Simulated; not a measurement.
A crystal relaxed with r2SCAN in a PAW code has space group R-3m:H (No. 166) and a = 5.556 Å, c = 28.254 Å.

| atom | site | x | y | z |
| --- | --- | --- | --- | --- |
| Ba | 3a | 0.0000 | 0.0000 | 0.0000 |
| Nb | 6c | 0.0000 | 0.0000 | 0.8694 |
| Xx | 6c | 0.6667 | 0.3333 | 0.9351 |
| O | 9d | 0.6667 | 0.8333 | 0.8333 |
| O | 18h | 0.8384 | 0.6768 | 0.9169 |
| O | 6c | 0.6667 | 0.3333 | 0.9932 |

r2SCAN gives an indirect gap of 2.62 eV, from T to Γ; the least direct gap is 2.63 eV at Γ. Least and direct gap differ so little that the kind isn't settled. The HSE06 gap is indirect, 3.580 eV (Γ–T (0.98 of the way from Γ) to Γ), below the direct gap of 3.583 eV at Γ. Least and direct gap differ so little that the kind isn't settled. With PBE0 the valence top lies at Γ–T (0.98 of the way from Γ) and the conduction bottom at Γ, 4.329 eV higher; the smallest vertical gap, at Γ, is 4.332 eV. Least and direct gap differ so little that the kind isn't settled. Meshes: r2SCAN 6×6×6, HSE06 4×4×4, PBE0 4×4×4.

Task: Which element is Xx?
A. Ta
B. V
C. Sb

Result: B. Xx is V: BaNb2V2O11 (R-3m) from a database of computed structures. Ba has 12 O at 2.82–3.21 Å; Nb has 6 O at 1.90–2.05 Å; V has 4 O at 1.64–1.73 Å; O has 2 Nb at 1.90 Å; O has 1 V at 1.73 Å and 1 Nb at 2.05 Å and 1 Ba at 2.82 Å; O has 1 V at 1.64 Å and 3 Ba at 3.21 Å.

(Simulation; spin polarisation is off.)

The runs are scalar-relativistic, without spin-orbit coupling.

Where an edge lies off the special points, it is a point of the mesh or the k point where a search put PBE's edge or least direct gap, reused for the other functionals, whose own edges may lie a little apart.

Wall time of the runs with 16 atoms in the input: PBE band structure, 36 s; r2SCAN single point, 36 s; r2SCAN relaxation, 83 s; PBE relaxation, 2.3 min; PBE0 single point, 5.3 min; HSE06 single point, 5.7 min. They ran on one NVIDIA H100 GPU, with 2 threads of AMD EPYC 7R13 (Zen 3). This isn't a like-for-like benchmark. The hosts were shared, and the program was a development build.
